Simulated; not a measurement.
# TiS2 (P-3m1): notebook

Aim: see how the results for TiS2 move with the level of theory and the settings. Levels: RPBE+D3(BJ)+U, revPBE+D4, PBEsol+D4+U, PBE+D3(BJ). Tasks: projected density of states, band structure, density of states, elastic constants.

All numbers are computed with an electronic-structure code; they aren't measurements. Logs are shortened: lines on timing, memory, paths and dates and some standing lists are left out, and cuts for length are marked.

## 1. The crystal as given

The structure is trigonal, space group P-3m1 (No. 164). The conventional cell has a = 3.412 Å, b = 3.412 Å, c = 5.695 Å, α = 90.00°, β = 90.00°, γ = 120.00°. Ti (site symmetry -3m) is surrounded by 6 S at 2.43 Å. S (site symmetry 3m) has 3 Ti at 2.43 Å as nearest neighbours.

## 2. Projected density of states, RPBE+D3(BJ)+U

The input, run.py:

```python
import json

import ase.io
import numpy as np

import dft as az

atoms = ase.io.read("TiS2.cif")
atoms.info.pop("occupancy", None)

calculation = (
    az.Crystal.from_ase(atoms)
    .calculation()
    .kpoints(9, 9, 5)
    .functional("rpbe", dispersion="d3bj")
    .pseudopotentials(kind="paw")
    .hubbard("Ti", "d", u_eff=7.0)
    .scf(extra_bands=7)
    .occupations(method="methfessel_paxton", width=0.1)
    .density()
    .potential()
    .output_files(volumetric_format="npy")
    .electron_localization_function()
    .density_of_states(energy_step=0.05, projected=True, nscf_kmesh=(14, 14, 8))
    .forces()
    .stress()
    .band_table(publish=True)
)
outcome = calculation.run(threads=2, events_out="events.jsonl")

report = outcome.report
for line in open("events.jsonl"):
    event = json.loads(line)
    if event["event"] == "scf_iter":
        d = event["data"]
        print(f"SCF {d['iter']:3d}  HF = {d['harris_foulkes_ev']:.6f} eV  dr2 = {d['dr2_ev']:.2e} eV")
    elif event["event"] in ("relax_step", "md_step"):
        d = event["data"]
        print(f"{event['event']} {d['step']:3d}  E = {d['lagrangian_ev']:.6f} eV")
np.set_printoptions(precision=5, suppress=True, linewidth=110)
print("converged:", report["converged"], "after", report["n_iterations"], "iterations")
print(f"free energy {report['free_energy_ev']:.6f} eV, Fermi level {report['fermi_energy_ev']:.4f} eV")
for key in ("band_edges_ev", "magnetization_mub", "site_moments_mub", "site_moments_nc_mub", "forces_ev_ang",
                "stress_gpa", "kpoints_frac", "eigenvalues_ev"):
    if report.get(key) is not None:
        print(key, np.array(report[key]), sep="\n")
```

The input, TiS2.cif:

```cif
data_TiS2
_cell_length_a 3.41200000
_cell_length_b 3.41200000
_cell_length_c 5.69500000
_cell_angle_alpha 90.00000000
_cell_angle_beta 90.00000000
_cell_angle_gamma 120.00000000
_space_group_name_H-M_alt 'P-3m1'
_space_group_name_Hall '-P 3 2"'
_space_group_IT_number 164
loop_
_space_group_symop_operation_xyz
'x,y,z'
'-x,-y,-z'
'-y,x-y,z'
'y,-x+y,-z'
'-x+y,-x,z'
'x-y,x,-z'
'y,x,-z'
'-y,-x,z'
'x-y,-y,-z'
'-x+y,y,z'
'-x,-x+y,-z'
'x,x-y,z'
loop_
_atom_site_label
_atom_site_type_symbol
_atom_site_symmetry_multiplicity
_atom_site_Wyckoff_symbol
_atom_site_fract_x
_atom_site_fract_y
_atom_site_fract_z
_atom_site_occupancy
Ti1 Ti 1 a 0.0000000000 0.0000000000 0.0000000000 1
S1 S 2 d 0.6666666667 0.3333333333 0.7500000000 1
```

Potentials or basis: built-in PAW.

Launch:

```console
> python run.py
```

The program printed:

```text
DeckWarning: basis.ecutwfc = 420 eV, auto-derived from the records' recommended cutoffs: set by Ti (normal level)
PlacementWarning: RAYON_NUM_THREADS=2 ignored (pool sized by the plan → 2); use plan(threads=…)
SCF   1  HF = -4317.963185 eV  dr2 = 2.74e+00 eV
SCF   2  HF = -4317.640024 eV  dr2 = 7.98e-01 eV
SCF   3  HF = -4317.809147 eV  dr2 = 7.79e-01 eV
SCF   4  HF = -4317.805070 eV  dr2 = 1.45e-01 eV
SCF   5  HF = -4317.884513 eV  dr2 = 6.92e-02 eV
SCF   6  HF = -4317.930805 eV  dr2 = 1.02e-02 eV
SCF   7  HF = -4317.932414 eV  dr2 = 7.71e-04 eV
SCF   8  HF = -4317.932335 eV  dr2 = 1.66e-05 eV
SCF   9  HF = -4317.932331 eV  dr2 = 5.65e-07 eV
SCF  10  HF = -4317.932331 eV  dr2 = 7.72e-09 eV
converged: True after 10 iterations
free energy -4317.932331 eV, Fermi level 8.9376 eV
band_edges_ev
[8.17371 9.70892]
magnetization_mub
0.0
forces_ev_ang
[[ 0.       0.       0.     ]
 [-0.       0.       0.13186]
 [ 0.      -0.      -0.13186]]
stress_gpa
[[-4.96188  0.       0.     ]
 [ 0.      -4.96188 -0.     ]
 [ 0.      -0.      -4.30022]]
kpoints_frac
[[ 0.       0.       0.     ]
 [ 0.       0.       0.2    ]
 [ 0.       0.       0.4    ]
 [ 0.       0.11111  0.     ]
 [ 0.       0.11111  0.2    ]
 [ 0.       0.11111  0.4    ]
 [ 0.       0.11111 -0.4    ]
[... 40 lines left out ...]
 [ 0.33333  0.33333  0.     ]
 [ 0.33333  0.33333  0.2    ]
 [ 0.33333  0.33333  0.4    ]]
eigenvalues_ev
[[-51.06498 -27.15846 -27.12701 -27.12701  -5.69448  -3.95066   3.0993    5.14146   5.14146   8.1102
    8.17371   8.17371  10.00608  10.00608  10.56358  11.43911  11.43911  14.06441  15.06022]
 [-51.06475 -27.15848 -27.12701 -27.12701  -5.60285  -4.11753   3.48113   5.15247   5.15247   7.41775
    8.11435   8.11435  10.02337  10.02337  10.77145  11.51131  11.51131  14.16946  15.54713]
 [-51.06432 -27.15855 -27.12701 -27.12701  -5.39958  -4.43628   4.42459   5.17068   5.17068   6.12636
    8.02355   8.02355  10.04436  10.04436  10.96893  11.63331  11.63331  14.4257   16.23564]
 [-51.06416 -27.1558  -27.14033 -27.13008  -5.54778  -3.91545   3.25899   4.93801   5.16301   7.28854
    7.81973   8.09566  10.05889  10.39181  10.6684   11.17956  11.2959   14.82597  15.65342]
 [-51.06399 -27.15582 -27.14032 -27.13007  -5.45943  -4.06827   3.57967   4.96069   5.14967   7.11913
    7.65453   7.87921  10.09497  10.35284  10.81154  11.24631  11.29031  14.84556  16.13301]
 [-51.06364 -27.15586 -27.14029 -27.13008  -5.25957  -4.36964   4.34528   4.89297   5.17027   6.57857
    7.20391   7.79193  10.07939  10.35796  11.07511  11.2657   11.3734   15.07044  16.76466]
 [-51.06363 -27.15587 -27.1403  -27.13008  -5.25722  -4.37318   4.34171   4.92249   5.19753   6.46231
    7.35132   7.68425  10.0303   10.39262  11.07884  11.17115  11.5057   15.13462  16.61638]
 [-51.06397 -27.15582 -27.14032 -27.13008  -5.45714  -4.07261   3.59548   4.93165   5.19282   7.21516
    7.64195   7.70069  10.0115   10.4126   10.87506  11.11834  11.45846  14.93865  16.02783]
 [-51.06143 -27.17441 -27.14909 -27.13792  -5.13959  -3.83302   3.70728   4.56647   5.21074   5.68262
    7.22625   7.61195  10.01968  10.8639   10.96422  11.11773  11.19076  15.4896   16.41625]
 [-51.06139 -27.17434 -27.1491  -27.13792  -5.06776  -3.93863   3.74607   4.67761   5.16678   5.6215
    7.35817   7.68298  10.0233   10.52685  10.88268  11.01402  11.38004  15.29591  16.23795]
 [-51.06125 -27.1743  -27.14911 -27.13791  -4.88278  -4.1901    3.94128   4.71981   5.17479   5.94807
    7.07927   7.33298   9.98368  10.47624  10.90256  11.01623  11.4709   15.41506  16.22922]
 [-51.06121 -27.17434 -27.1491  -27.13792  -4.86169  -4.21913   3.95046   4.91627   5.22496   5.88799
    6.82634   7.18648   9.95762  10.56004  10.97654  11.13872  11.46251  15.78562  16.14583]
 [-51.06133 -27.1744  -27.14908 -27.13792  -5.0485   -3.97135   3.85379   4.67885   5.24916   5.79412
    7.12191   7.15696   9.99015  10.84695  10.9815   11.23406  11.27311  15.83449  16.07201]
 [-51.05715 -27.21344 -27.14696 -27.1417   -4.57855  -3.76294   4.02563   4.39165   4.46727   5.25251
    6.71017   6.75077   9.88292  10.812    11.19437  11.37079  11.61953  15.14672  15.77789]
 [-51.05721 -27.21337 -27.14696 -27.14172  -4.55045  -3.78791   3.71658   4.06647   4.99706   5.18026
    6.91654   7.17894   9.8615   10.66704  10.70549  11.51286  11.54769  14.94609  15.06121]
 [-51.05722 -27.21333 -27.14696 -27.14173  -4.4145   -3.9475    3.60839   3.91424   5.15577   5.54349
    6.97858   7.05178   9.85987  10.5374   10.63505  11.4639   11.63558  14.73068  15.0396 ]
 [-51.05717 -27.21336 -27.14696 -27.14172  -4.33237  -4.04691   3.6312    4.10951   5.20731   5.73479
    6.36385   6.85183   9.88486  10.78798  10.79159  11.45268  11.73426  14.60561  15.77499]
 [-51.05713 -27.21343 -27.14697 -27.14171  -4.48162  -3.88508   3.85403   4.31421   5.12506   5.27197
    6.24497   6.70982   9.89063  10.88685  11.14935  11.55756  11.64386  14.75435  15.99057]
 [-51.05361 -27.23915 -27.15295 -27.13693  -4.06651  -3.79863   3.21      4.29834   5.11304   5.2725
    5.84323   6.49594   9.76782  10.73757  11.16362  11.60206  11.91128  14.82285  15.24724]
 [-51.05367 -27.23912 -27.15294 -27.13695  -4.11278  -3.73424   3.12559   3.9575    5.13401   5.19937
    6.49401   6.64038   9.74373  10.62647  11.05191  11.65962  11.8282   14.26209  14.98532]
 [-51.05372 -27.23912 -27.15294 -27.13697  -4.09165  -3.74434   3.09684   3.61964   5.13521   5.34604
    6.78378   6.87214   9.70892  10.51387  11.1059   11.71732  11.81013  13.94721  14.749  ]
 [-51.0537  -27.23913 -27.15294 -27.13697  -4.01664  -3.83078   3.14689   3.66505   5.15679   5.41801
    6.56097   6.73376   9.73161  10.57239  11.22605  11.70905  11.95843  13.8156   15.11033]
 [-51.05362 -27.23915 -27.15294 -27.13694  -3.9687   -3.89657   3.20505   4.04657   5.24074   5.46645
    5.78904   6.5567    9.76647  10.71367  11.30034  11.76474  11.82201  14.15425  15.34154]
 [-51.06238 -27.16287 -27.15124 -27.13655  -5.2698   -3.8564    3.56421   4.69293   5.13051   6.31992
    7.06187   7.89845  10.44017  10.50387  10.75032  11.12434  11.13705  15.8242   16.38772]
 [-51.06228 -27.16284 -27.15125 -27.13655  -5.18535  -3.98914   3.75338   4.76089   5.11553   6.29576
    7.11329   7.57824  10.4091   10.48743  10.79352  10.95735  11.32965  15.84375  16.62006]
 [-51.06208 -27.16279 -27.15127 -27.13655  -4.99378  -4.25615   4.07871   4.84316   5.15796   6.41369
    6.91698   7.13621  10.37926  10.44412  10.70472  11.04287  11.42374  16.02817  16.77094]
 [-51.05886 -27.19658 -27.1483  -27.14358  -4.78148  -3.77661   4.10213   4.44734   4.71595   5.34069
    6.3543    7.28251  10.33061  10.45778  11.06756  11.29603  11.4062   15.94664  16.63885]
 [-51.05888 -27.19653 -27.14831 -27.14359  -4.72285  -3.85069   3.85345   4.44641   4.96153   5.34977
    6.54193   7.35745  10.27954  10.37419  10.91385  11.09884  11.53193  15.80165  16.02062]
 [-51.05885 -27.19648 -27.14831 -27.1436   -4.55826  -4.05309   3.77781   4.2961    5.22078   5.74234
    6.59604   7.01059  10.26391  10.39526  10.66481  11.0694   11.61726  15.82265  15.88596]
 [-51.05883 -27.1965  -27.14831 -27.14359  -4.52839  -4.09084   3.78816   4.41107   5.27766   5.80931
    6.4784    6.69096  10.30559  10.56632  10.68722  11.05961  11.63902  15.6957   16.44583]
 [-51.05883 -27.19657 -27.1483  -27.14359  -4.69763  -3.88901   3.93981   4.60336   4.88066   5.53384
    6.32355   6.91492  10.34806  10.63051  10.92206  11.18879  11.54068  15.75571  16.58019]
 [-51.05502 -27.2261  -27.15786 -27.13801  -4.23914  -3.74333   3.6372    4.31065   4.79515   5.22586
    5.97944   6.43831  10.18548  10.41211  11.23337  11.47139  11.6336   15.42663  15.80675]
 [-51.05508 -27.22607 -27.15787 -27.13803  -4.23891  -3.73221   3.50321   3.95778   5.11056   5.14656
    6.17522   6.80984  10.11363  10.31136  11.00585  11.5252   11.64003  15.04677  15.54642]
 [-51.05513 -27.22605 -27.15787 -27.13805  -4.15373  -3.82025   3.45762   3.6912    5.08505   5.524
    6.32181   6.80073  10.07237  10.41585  10.86589  11.5307   11.68311  14.78279  15.32737]
 [-51.0551  -27.22607 -27.15786 -27.13804  -4.04781  -3.93919   3.51888   3.75852   5.12785   5.69227
    6.16154   6.40927  10.10168  10.52212  11.01854  11.47927  11.81623  14.56891  15.86357]
 [-51.05503 -27.2261  -27.15787 -27.13802  -4.15047  -3.84166   3.62657   4.07515   5.06854   5.49879
    6.02601   6.07153  10.18103  10.52208  11.23162  11.50874  11.72227  14.76982  16.1532 ]
 [-51.05332 -27.23773 -27.16185 -27.13567  -3.86456  -3.86161   3.19473   4.25871   5.1227    5.49619
    5.7377    5.89807  10.11042  10.50088  11.07448  11.56003  11.7332   15.2966   15.46649]
 [-51.05335 -27.23774 -27.16185 -27.1357   -3.93182  -3.78481   3.16633   4.01674   5.14947   5.33717
    5.94173   6.23307  10.06745  10.47669  11.14767  11.58564  11.7417   14.61984  15.6692 ]
 [-51.0534  -27.23774 -27.16185 -27.13572  -3.9699   -3.73123   3.14277   3.69219   5.0983    5.33584
    6.19534   6.60317   9.9997   10.4681   11.2117   11.58315  11.87229  14.21014  15.33318]
 [-51.05583 -27.21516 -27.16525 -27.13841  -4.30526  -3.72242   4.01059   4.43007   4.6388    5.1159
    5.48053   6.76322  10.04483  10.73965  11.03547  11.34726  11.53396  15.50899  16.79875]
 [-51.05586 -27.21514 -27.16526 -27.13842  -4.25485  -3.77694   3.9221    4.04072   4.99633   5.35191
    5.55688   6.64064  10.1274   10.68661  10.97812  11.26466  11.62699  15.72981  16.21429]
 [-51.05592 -27.21511 -27.16526 -27.13844  -4.12878  -3.90975   3.79015   3.79055   5.21789   5.59761
    5.78814   6.46608  10.26927  10.63433  10.77971  11.23995  11.67407  15.71758  16.02849]
 [-51.05397 -27.22342 -27.18    -27.13487  -3.90531  -3.7279    3.56719   4.21581   4.83197   5.22388
    5.40495   6.08825  10.12767  10.67366  10.96601  11.29799  11.52802  14.92725  16.72444]
 [-51.054   -27.22342 -27.18    -27.13488  -3.91517  -3.71154   3.52606   4.05794   4.82765   5.31853
    5.41726   6.22282  10.20724  10.60189  10.99994  11.37475  11.52845  15.2739   16.26281]
 [-51.05404 -27.22342 -27.18    -27.1349   -3.88673  -3.73404   3.51417   3.84811   4.85543   5.26895
    5.66193   6.20555  10.51248  10.56729  10.97906  11.48355  11.53301  15.25868  15.83237]
 [-51.05404 -27.22343 -27.18001 -27.1349   -3.83481  -3.78881   3.54899   3.83584   4.93293   5.1738
    5.73135   6.09923  10.3788   10.73321  11.0666   11.32053  11.65215  15.05413  16.05882]
 [-51.054   -27.22343 -27.18    -27.13488  -3.85825  -3.77305   3.5759    4.05419   4.83056   5.23775
    5.6697    5.93806  10.19903  10.74621  11.06873  11.22683  11.5873   15.10199  16.36342]
 [-51.05385 -27.20538 -27.20538 -27.13364  -3.74252  -3.74252   3.84374   4.15098   4.15098   5.5431
    5.5431    5.70373  10.37639  10.37639  10.96161  11.32853  11.32853  14.65393  17.34565]
 [-51.05386 -27.20539 -27.20539 -27.13364  -3.74106  -3.74106   3.948     4.06965   4.06965   5.51476
    5.62442   5.62442  10.54206  10.54206  10.97178  11.31455  11.31455  15.11365  16.68751]
 [-51.05389 -27.2054  -27.2054  -27.13368  -3.7387   -3.7387    3.95502   3.95502   4.18561   5.14781
    5.73772   5.73772  10.88518  10.88518  10.98612  11.25594  11.25594  15.80829  15.80829]]
```

It took 5.4 s on 2 threads of Arm Neoverse V2, shared host; peak memory 0.56 GiB.

Results:

```
Free energy            : -4317.9323 eV
Pressure               : -4.7 GPa
Largest force          : 0.132 eV/Å
Band gap on the k mesh : 1.54 eV, indirect (least direct gap 1.83 eV)
```

Forces on the atoms (eV/Å):
```
Ti   0.000  0.000  0.000
S    0.000  0.000  0.132
S    0.000  0.000 -0.132
```

Levels at points of the mesh, in eV from the valence-band top:
```tsv
k point	band 10	band 11	band 12	band 13	band 14	band 15
(0.00, 0.00, 0.00)	-0.06	0.00	0.00	1.83	1.83	2.39
```

States per cell in windows of 0.5 eV (zero at the valence-band top; states under -8 eV left out):
| from (eV) | total | S 3p | Ti 3d | Ti 4s | S 3s | Ti 3s | Ti 3p |
| --- | --- | --- | --- | --- | --- | --- | --- |
| -8.0 | 0.00 | 0.00 | 0.00 | 0.00 | 0.00 | 0.00 | 0.00 |
| -7.5 | 0.00 | 0.00 | 0.00 | 0.00 | 0.00 | 0.00 | 0.00 |
| -7.0 | 0.00 | 0.00 | 0.00 | 0.00 | 0.00 | 0.00 | 0.00 |
| -6.5 | 0.00 | 0.00 | 0.00 | 0.00 | 0.00 | 0.00 | 0.00 |
| -6.0 | 0.00 | 0.00 | 0.00 | 0.00 | 0.00 | 0.00 | 0.00 |
| -5.5 | 0.09 | 0.07 | 0.01 | 0.01 | 0.00 | 0.00 | 0.00 |
| -5.0 | 0.89 | 0.67 | 0.09 | 0.08 | 0.02 | 0.01 | 0.00 |
| -4.5 | 1.88 | 1.48 | 0.25 | 0.06 | 0.05 | 0.01 | 0.01 |
| -4.0 | 0.87 | 0.64 | 0.14 | 0.03 | 0.04 | 0.00 | 0.00 |
| -3.5 | 1.79 | 1.14 | 0.54 | 0.03 | 0.05 | 0.00 | 0.00 |
| -3.0 | 2.14 | 1.42 | 0.62 | 0.01 | 0.06 | 0.00 | 0.01 |
| -2.5 | 1.22 | 0.95 | 0.19 | 0.01 | 0.04 | 0.00 | 0.00 |
| -2.0 | 1.28 | 1.10 | 0.12 | 0.01 | 0.03 | 0.00 | 0.01 |
| -1.5 | 1.04 | 0.91 | 0.08 | 0.00 | 0.02 | 0.00 | 0.00 |
| -1.0 | 0.54 | 0.47 | 0.04 | 0.00 | 0.01 | 0.00 | 0.00 |
| -0.5 | 0.27 | 0.26 | 0.01 | 0.00 | 0.00 | 0.00 | 0.00 |
| 0.0 | 0.00 | 0.00 | 0.00 | 0.00 | 0.00 | 0.00 | 0.00 |
| 0.5 | 0.00 | 0.00 | 0.00 | 0.00 | 0.00 | 0.00 | 0.00 |
| 1.0 | 0.00 | 0.00 | 0.00 | 0.00 | 0.00 | 0.00 | 0.00 |
| 1.5 | 1.07 | 0.11 | 0.90 | 0.01 | 0.02 | 0.00 | 0.00 |
| 2.0 | 2.49 | 0.53 | 1.83 | 0.01 | 0.04 | 0.00 | 0.00 |
| 2.5 | 2.62 | 0.62 | 1.88 | 0.02 | 0.04 | 0.00 | 0.00 |
| 3.0 | 3.11 | 0.69 | 2.30 | 0.02 | 0.04 | 0.00 | 0.00 |
| 3.5 | 0.71 | 0.16 | 0.53 | 0.00 | 0.01 | 0.00 | 0.00 |
| 4.0 | 0.00 | 0.00 | 0.00 | 0.00 | 0.00 | 0.00 | 0.00 |
| 4.5 | 0.00 | 0.00 | 0.00 | 0.00 | 0.00 | 0.00 | 0.00 |
| 5.0 | 0.00 | 0.00 | 0.00 | 0.00 | 0.00 | 0.00 | 0.00 |
| 5.5 | 0.08 | 0.00 | 0.00 | 0.00 | 0.00 | 0.00 | 0.00 |
| 6.0 | 0.26 | 0.01 | 0.00 | 0.01 | 0.00 | 0.00 | 0.00 |
| 6.5 | 0.71 | 0.04 | 0.01 | 0.08 | 0.01 | 0.01 | 0.00 |
| 7.0 | 1.04 | 0.06 | 0.01 | 0.13 | 0.02 | 0.01 | 0.00 |
| 7.5 | 0.97 | 0.06 | 0.01 | 0.15 | 0.03 | 0.01 | 0.00 |

Eigenvalues of the final occupation matrices:
```tsv
site	spin	trace	eigenvalues
site 1	1	1.16	0.09 0.10 0.10 0.44 0.44
```

Caveat: the potentials were made for another functional, which shifts forces and pressure; odd divisions of the mesh miss points on the zone boundary, where band edges often lie, so the gap on the mesh can be too wide. A k mesh can miss the band edges.

## 3. Projected density of states, RPBE+D3(BJ)+U

The input, input.yaml:

```yaml
crystal:
  lattice:
    - [3.412, 0.0, 0.0]
    - [-1.706, 2.9548786777, 0.0]
    - [0.0, 0.0, 5.695]
  atoms:
    - { symbol: Ti, position: [0.0, 0.0, 0.0] }
    - { symbol: S, position: [0.6666666667, 0.3333333333, 0.75] }
    - { symbol: S, position: [0.3333333333, 0.6666666667, 0.25] }
hamiltonian:
  xc: rpbe
  pseudopotentials: { kind: paw }
  dispersion: d3bj
  hubbard: { sites: [{ species: Ti, l: d, u_eff: 7.0 }] }
kpoints:
  mp_grid: { grid: [9, 9, 5] }
scf:
  occupations: { method: methfessel_paxton, width: 0.1 }
  n_extra_bands: 7
output:
  forces: true
  stress: true
  eigenvalues: true
  dos: { projected: true, de: 0.05, nscf_kmesh: { grid: [14, 14, 8] } }
```

Potentials or basis: built-in PAW.

Launch:

```console
> dft run input.yaml --threads 2 --pin off --max-ram 5120MiB --backend cpu --events-out ev --progress --plain --runs-dir out
```

Wall time 4.7 s (2 threads of Arm Neoverse V2, shared host); peak memory 0.41 GiB.

It converged, with:

| Property | Result |
| --- | --- |
| Free energy | -4317.9323 eV |
| Pressure | -4.7 GPa |
| Largest force | 0.132 eV/Å |
| Band gap on the k mesh | 1.54 eV, indirect (least direct gap 1.83 eV) |

Forces in eV/Å, atoms in the order of the input:
```
Ti   0.000  0.000  0.000
S    0.000  0.000  0.132
S    0.000  0.000 -0.132
```

Stress tensor (GPa, compression positive):
```
-4.96  0.00  0.00
 0.00 -4.96  0.00
 0.00  0.00 -4.30
```

Levels at points of the mesh, in eV from the valence-band top:
| k point | band 8 | band 9 | band 10 | band 11 | band 12 | band 13 | band 14 | band 15 | band 16 | band 17 |
| --- | --- | --- | --- | --- | --- | --- | --- | --- | --- | --- |
| (0.00, 0.00, 0.00) | -3.03 | -3.03 | -0.06 | 0.00 | 0.00 | 1.83 | 1.83 | 2.39 | 3.27 | 3.27 |

States per cell in windows of 1 eV (zero at the valence-band top; states under -8 eV left out):
| from (eV) | total | S 3p | Ti 3d | Ti 4s | S 3s | Ti 3s | Ti 3p |
| --- | --- | --- | --- | --- | --- | --- | --- |
| -8.0 | 0.00 | 0.00 | 0.00 | 0.00 | 0.00 | 0.00 | 0.00 |
| -7.0 | 0.00 | 0.00 | 0.00 | 0.00 | 0.00 | 0.00 | 0.00 |
| -6.0 | 0.09 | 0.07 | 0.01 | 0.01 | 0.00 | 0.00 | 0.00 |
| -5.0 | 2.77 | 2.15 | 0.34 | 0.15 | 0.07 | 0.02 | 0.01 |
| -4.0 | 2.65 | 1.78 | 0.68 | 0.06 | 0.08 | 0.01 | 0.01 |
| -3.0 | 3.36 | 2.37 | 0.81 | 0.02 | 0.10 | 0.00 | 0.01 |
| -2.0 | 2.32 | 2.01 | 0.20 | 0.01 | 0.05 | 0.00 | 0.01 |
| -1.0 | 0.81 | 0.73 | 0.06 | 0.00 | 0.01 | 0.00 | 0.00 |
| 0.0 | 0.00 | 0.00 | 0.00 | 0.00 | 0.00 | 0.00 | 0.00 |
| 1.0 | 1.07 | 0.11 | 0.90 | 0.01 | 0.02 | 0.00 | 0.00 |
| 2.0 | 5.11 | 1.14 | 3.72 | 0.03 | 0.09 | 0.00 | 0.00 |
| 3.0 | 3.82 | 0.85 | 2.83 | 0.02 | 0.05 | 0.00 | 0.00 |
| 4.0 | 0.00 | 0.00 | 0.00 | 0.00 | 0.00 | 0.00 | 0.00 |
| 5.0 | 0.08 | 0.00 | 0.00 | 0.00 | 0.00 | 0.00 | 0.00 |
| 6.0 | 0.97 | 0.05 | 0.01 | 0.09 | 0.01 | 0.01 | 0.00 |
| 7.0 | 2.01 | 0.12 | 0.03 | 0.28 | 0.06 | 0.01 | 0.00 |

Eigenvalues of the final occupation matrices:
```tsv
site	spin	trace	eigenvalues
site 1	1	1.16	0.09 0.10 0.10 0.44 0.44
```

Caveat: odd divisions of the mesh miss points on the zone boundary, where band edges often lie, so the gap on the mesh can be too wide; the PAW data sets come from PBE, with cores solved anew for the run's functional, which leaves a small shift of forces and pressure. A k mesh can miss the band edges.

[end of part 1 of 2]
